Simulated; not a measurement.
## Band structure of CuCl

```
Cu Cl
1.0
     3.91000    0.00000    0.00000
    -1.95500    3.38616    0.00000
     0.00000    0.00000    6.42000
Cu Cl
2 2
Direct
  0.33333 0.66667 0.00000
  0.66667 0.33333 0.50000
  0.33333 0.66667 0.38500
  0.66667 0.33333 0.88500
```

Atom numbers follow the list: Cu1, Cu2, Cl3, Cl4.

The geometry is COD entry 9008865, unchecked; take it as a test cell.

Computed with an electronic-structure code, DFT, PBEsol, all-electron LAPW, scalar-relativistic.

Settings: a Γ-centred 12×12×7 k mesh, Fermi–Dirac smearing of 0.03 eV, basis error target 0.5 meV/atom, no spin polarisation.

Points in fractions of the reciprocal vectors of this cell: Γ (0, 0, 0), M (0.5, 0, 0), K (0.333, 0.333, 0), A (0, 0, 0.5), L (0.5, 0, 0.5), H (0.333, 0.333, 0.5). The path runs Γ–M–K–Γ–A–L–H–A–L. Energies are in eV from the top of the valence band; (×n) counts levels within 4 meV of each other, which need not be degenerate by symmetry.

Question: Metal or insulator at this level of theory?

Answer: An insulator or semiconductor: gap 0.34 eV, direct at Γ (so small a gap may close at points that the mesh and path miss).

Question: Tabulate bands 31 to 37, counted from the lowest band of the run, along the path.

Answer: 
| k (1/Å) | point | band 31 | band 32 | band 33 | band 34 | band 35 | band 36 | band 37 |
| --- | --- | --- | --- | --- | --- | --- | --- | --- |
| 0.00 | Γ | -0.43 | -0.23 | 0.00 | 0.00 | 0.34 | 2.44 | 6.38 |
| 0.13 |  | -0.46 | -0.25 | -0.14 | -0.02 | 0.60 | 2.60 | 6.25 |
| 0.27 |  | -0.54 | -0.35 | -0.27 | -0.09 | 1.08 | 3.02 | 5.77 |
| 0.40 |  | -0.65 | -0.53 | -0.34 | -0.20 | 1.65 | 3.48 | 5.27 |
| 0.53 |  | -0.77 | -0.74 | -0.41 | -0.32 | 2.23 | 3.78 | 4.91 |
| 0.66 |  | -0.95 | -0.89 | -0.49 | -0.44 | 2.71 | 3.84 | 4.72 |
| 0.80 |  | -1.01 | -0.97 | -0.55 | -0.53 | 3.02 | 3.81 | 4.65 |
| 0.93 | M | -1.00 | -1.00 | -0.58 | -0.57 | 3.11 | 3.79 | 4.64 |
| 1.00 |  | -1.01 | -0.98 | -0.62 | -0.54 | 3.16 | 3.85 | 4.64 |
| 1.08 |  | -1.00 | -0.96 | -0.68 | -0.54 | 3.30 | 4.02 | 4.66 |
| 1.16 |  | -1.00 | -0.93 | -0.74 | -0.56 | 3.50 | 4.25 | 4.68 |
| 1.23 |  | -0.99 | -0.90 | -0.80 | -0.60 | 3.73 | 4.44 | 4.68 |
| 1.31 |  | -0.99 | -0.86 | -0.86 | -0.66 | 3.97 | 4.51 | 4.66 |
| 1.39 |  | -0.98 | -0.92 | -0.82 | -0.72 | 4.19 | 4.48 | 4.61 |
| 1.46 | K | -0.98 | -0.98 | -0.78 | -0.78 | 4.37 | 4.37 | 4.59 |
| 1.62 |  | -0.95 | -0.94 | -0.76 | -0.67 | 4.00 | 4.44 | 4.76 |
| 1.77 |  | -1.00 | -0.89 | -0.61 | -0.56 | 3.45 | 4.40 | 4.98 |
| 1.92 |  | -1.02 | -0.79 | -0.44 | -0.44 | 2.75 | 4.20 | 5.26 |
| 2.08 |  | -0.78 | -0.62 | -0.35 | -0.27 | 1.98 | 3.77 | 5.41 |
| 2.23 |  | -0.60 | -0.40 | -0.28 | -0.13 | 1.26 | 3.18 | 5.77 |
| 2.38 |  | -0.47 | -0.25 | -0.17 | -0.03 | 0.66 | 2.66 | 6.25 |
| 2.53 | Γ | -0.43 | -0.23 | 0.00 | 0.00 | 0.34 | 2.44 | 6.38 |
| 2.60 |  | -0.42 | -0.26 | -0.01 | -0.01 | 0.41 | 2.43 | 6.33 |
| 2.67 |  | -0.41 | -0.34 | -0.02 | -0.02 | 0.60 | 2.42 | 6.21 |
| 2.74 |  | -0.39 | -0.39 | -0.05 | -0.05 | 0.84 | 2.40 | 6.04 |
| 2.81 |  | -0.36 | -0.36 | -0.09 | -0.09 | 1.12 | 2.35 | 5.86 |
| 2.88 |  | -0.32 | -0.32 | -0.13 | -0.13 | 1.41 | 2.27 | 5.70 |
| 2.95 |  | -0.27 | -0.27 | -0.18 | -0.18 | 1.69 | 2.13 | 5.61 |
| 3.02 | A | -0.23 | -0.23 | -0.23 | -0.23 | 1.94 | 1.94 | 5.60 |
| 3.16 |  | -0.30 | -0.30 | -0.25 | -0.25 | 2.09 | 2.09 | 5.52 |
| 3.29 |  | -0.47 | -0.47 | -0.33 | -0.33 | 2.45 | 2.45 | 5.31 |
| 3.42 |  | -0.64 | -0.64 | -0.43 | -0.43 | 2.84 | 2.84 | 5.11 |
| 3.55 |  | -0.72 | -0.72 | -0.55 | -0.55 | 3.10 | 3.10 | 5.01 |
| 3.69 |  | -0.76 | -0.76 | -0.66 | -0.66 | 3.18 | 3.18 | 5.02 |
| 3.82 |  | -0.79 | -0.79 | -0.74 | -0.74 | 3.17 | 3.17 | 5.04 |
| 3.95 | L | -0.80 | -0.80 | -0.77 | -0.77 | 3.16 | 3.16 | 5.05 |
| 4.03 |  | -0.83 | -0.83 | -0.75 | -0.75 | 3.21 | 3.21 | 5.07 |
| 4.10 |  | -0.87 | -0.87 | -0.74 | -0.74 | 3.35 | 3.35 | 5.12 |
| 4.18 |  | -0.92 | -0.92 | -0.73 | -0.73 | 3.54 | 3.54 | 5.21 |
| 4.26 |  | -0.96 | -0.96 | -0.73 | -0.73 | 3.76 | 3.76 | 5.32 |
| 4.33 |  | -0.99 | -0.99 | -0.74 | -0.74 | 3.95 | 3.95 | 5.43 |
| 4.41 |  | -1.03 | -1.03 | -0.75 | -0.75 | 4.07 | 4.07 | 5.53 |
| 4.49 | H | -1.06 | -1.06 | -0.75 | -0.75 | 4.11 | 4.11 | 5.58 |
| 4.64 |  | -0.99 | -0.99 | -0.73 | -0.73 | 3.99 | 3.99 | 5.44 |
| 4.79 |  | -0.91 | -0.91 | -0.68 | -0.68 | 3.76 | 3.76 | 5.24 |
| 4.95 |  | -0.83 | -0.83 | -0.60 | -0.60 | 3.48 | 3.48 | 5.08 |
| 5.10 |  | -0.72 | -0.72 | -0.49 | -0.49 | 3.08 | 3.08 | 5.07 |
| 5.25 |  | -0.53 | -0.53 | -0.36 | -0.36 | 2.59 | 2.59 | 5.25 |
| 5.41 |  | -0.33 | -0.33 | -0.26 | -0.26 | 2.13 | 2.13 | 5.49 |
| 5.56 | A | -0.23 | -0.23 | -0.23 | -0.23 | 1.94 | 1.94 | 5.60 |

Kohn–Sham gaps of semilocal functionals usually fall short of measured ones.

Time and hardware: the run behind this (4 atoms in its input) needed 4.1 min (wall time) on one thread of Arm Neoverse V1, with a peak memory of 0.65 GiB. Launch command: `dft run input.yaml --threads 1 --pin off --max-ram 4096MiB --backend cpu --events-out ev --progress --plain --runs-dir out`. The host was shared, so the time is rough. The program was a development build.
